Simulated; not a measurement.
Input and command of a calculation (plane waves; scalar-relativistic PAW potentials unless the input names others):

```yaml
crystal:
  lattice:
    - [0.061005, 2.74677375, 2.5035675]
    - [2.79384, 0.0, 2.5645725]
    - [2.732835, 2.74677375, 0.061005]
  atoms:
    - { symbol: Zr, position: [0.0285714286, -0.0285714286, 0.0285714286] }
    - { symbol: S, position: [0.4714285714, 0.5285714286, 0.4714285714] }
basis:
  ecutwfc: 420
kpoints:
  mp_grid: { grid: [1, 1, 1] }
hamiltonian:
  xc: pbe
scf:
  occupations: { method: gaussian, width: 0.1 }
  max_iter: 75
output:
  forces: true
  eigenvalues: true
  stress: true
```

```bash
dft run input.yaml --threads 1 --pin off --max-ram 1331MiB --backend cpu --events-out ev --progress --plain --runs-dir out
```

Abridged log:
```
Basis set: ecut = 420 eV, 739 PW (Γ), exchange–correlation on 50×54×54 points (8 copies of the dense FFT grid, shifted against one another)
Bands: 13, of which v1, the nominal top of the filled ones, is band 9 counted from 1 (8 counted from 0)
Symmetry: 2 space group operations
k-points: 1
SCF iter   1: F=—  HF=-5080.411057 eV  |F-HF|=—  |Δ(HF+E_count)|=         —  Δρ=8.42e-2  dr2=3.16e0  ethr=1.77e-3  ⟨swp⟩=5.0  Hψ=73  notcnv=0
SCF iter   2: F=—  HF=-5079.618213 eV  |F-HF|=—  |Δ(HF+E_count)|=   7.93e-1  Δρ=3.76e-2  dr2=5.12e-1  ethr=1.77e-3  ⟨swp⟩=3.0  Hψ=37  notcnv=0
SCF iter   3: F=—  HF=-5079.671242 eV  |F-HF|=—  |Δ(HF+E_count)|=   5.30e-2  Δρ=1.35e-2  dr2=6.56e-2  ethr=1.77e-3  ⟨swp⟩=2.0  Hψ=22  notcnv=0
SCF iter   4: F=—  HF=-5079.677514 eV  |F-HF|=—  |Δ(HF+E_count)|=   6.27e-3  Δρ=5.12e-3  dr2=9.48e-3  ethr=3.64e-4  ⟨swp⟩=2.0  Hψ=29  notcnv=0
SCF iter   5: F=—  HF=-5079.678621 eV  |F-HF|=—  |Δ(HF+E_count)|=   1.11e-3  Δρ=2.24e-3  dr2=2.25e-3  ethr=5.27e-5  ⟨swp⟩=2.0  Hψ=14  notcnv=0
SCF iter   6: F=—  HF=-5079.678315 eV  |F-HF|=—  |Δ(HF+E_count)|=   3.06e-4  Δρ=5.19e-4  dr2=4.69e-5  ethr=1.25e-5  ⟨swp⟩=2.0  Hψ=14  notcnv=0
SCF iter   7: F=—  HF=-5079.678258 eV  |F-HF|=—  |Δ(HF+E_count)|=   5.76e-5  Δρ=1.64e-4  dr2=7.32e-6  ethr=2.60e-7  ⟨swp⟩=2.0  Hψ=18  notcnv=0
SCF iter   8: F=—  HF=-5079.678260 eV  |F-HF|=—  |Δ(HF+E_count)|=   2.55e-6  Δρ=2.74e-5  dr2=1.72e-7  ethr=4.06e-8  ⟨swp⟩=3.0  Hψ=19  notcnv=0
SCF iter   9: F=-5079.678260 eV  HF=-5079.678260 eV  |F-HF|=1.21e-8  |Δ(HF+E_count)|=   1.02e-7  Δρ=5.92e-6  dr2=1.79e-8  ethr=5.56e-10  ⟨swp⟩=5.0  Hψ=61  notcnv=0
SCF 1 converged in 9 iterations: F = -5079.678260 eV  dr2 = 1.79e-8
SCF converged after 9 iterations
Free energy (F): -5079.678260 eV
Harris-Foulkes:  -5079.678260 eV  (|F-HF|=1.21e-8)
Internal energy: -5079.674839 eV  (E = F + TS)
E sigma→0 (E₀):  -5079.676550 eV
Entropy (-TS):   -0.003421 eV (-1.711 meV/atom)
Fermi energy:    13.368045 eV
--- Forces (eV/Å), atoms counted from 1 ---
  atom   1  Zr     0.00000000    14.37076850     0.00000000
  atom   2  S      0.00000000   -14.37098547     0.00000000
--- Stress (GPa, compression-positive) ---
       -0.599207       0.000000       2.359773
        0.000000      82.947498       0.000000
        2.359781       0.000000      11.882132
  P = ⅓ Tr σ = 31.4101 GPa (314.101 kbar)
```

Find the fault.

The fault is one k-point for a small cell (kpoints.mp_grid.grid: [12, 12, 12] → [1, 1, 1], the first being the value of the sound run). Setting it back cures it. The run converged all the same, with an energy at zero smearing 4.4 eV/atom above the reference's, pressure 31.41 GPa, largest force 14.371 eV/Å, gap on the mesh 0.37 eV, so convergence alone doesn't show that an input is right. A reference run from the same start on usual settings converged with pressure 0.27 GPa, largest force 1.037 eV/Å, no gap on the mesh.

Of two timed runs behind this (inputs of 2 atoms), the shorter took 0.67 s of wall time and the longer 24 s, on one thread (processor not recorded). Among them: PBE single point, 24 s. The program was a development build.
